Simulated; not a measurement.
SiRu:

```
Ru Si
1.0
     2.91612    0.00000    0.00000
     0.00000    2.91612    0.00000
     0.00000    0.00000    2.91612
Ru Si
1 1
Cartesian
  0.0000 0.0000 0.0000
  1.4581 1.4581 1.4581
```

The cell comes from a database or a generator and needn't be the stable form of this composition.

| Quantity | Value |
| --- | --- |
| Program | unnamed code |
| Task | relaxation of cell and atoms |
| Functional | PBE0 |
| Potentials or basis | built-in PAW |
| Cutoff | 420 eV (not typed: the program's choice for these potentials) |
| k mesh | 5 × 5 × 5 |
| Occupations | fermi-dirac, width 0.05 eV |
| Spin | no spin polarisation |

At the start: volume 12.40 Å³/atom.

Q: How do energy, volume and symmetry change on relaxing?

A: It ends after 4 steps and the volume is 12.21 Å³/atom (-1.5 %); space group Pm-3m (No. 221, to 0.05 Å).

The path:
```
step  energy change (eV)  largest force (eV/Å)  volume (Å³)
   1              0.0000                0.0000        24.80
   2             -0.0052                0.0000        24.33
   3             -0.0055                0.0000        24.42
   4             -0.0053                0.0000        24.42
```

Final structure:
```
Ru Si
1.0
     2.90131    0.00000    0.00000
     0.00000    2.90131    0.00000
     0.00000    0.00000    2.90131
Ru Si
1 1
Direct
  0.00000 0.00000 0.00000
  0.50000 0.50000 0.50000
```

Caveat: the k mesh is coarse (spacing up to 0.43 Å⁻¹), so the values aren't converged, least of all with exact exchange; the plane-wave basis is chosen anew once the cell has moved, so the energies of steps on either side of that aren't comparable; the PAW data sets come from PBE, with cores solved anew for the run's functional, which leaves a small shift of forces and pressure.

Cost: the PBE0 cell relaxation behind this (2 atoms in its input) took 38 s on one NVIDIA H100 GPU, with 2 threads of AMD EPYC 7R13 (Zen 3). The host was shared, so the time is rough. The program was a development build.
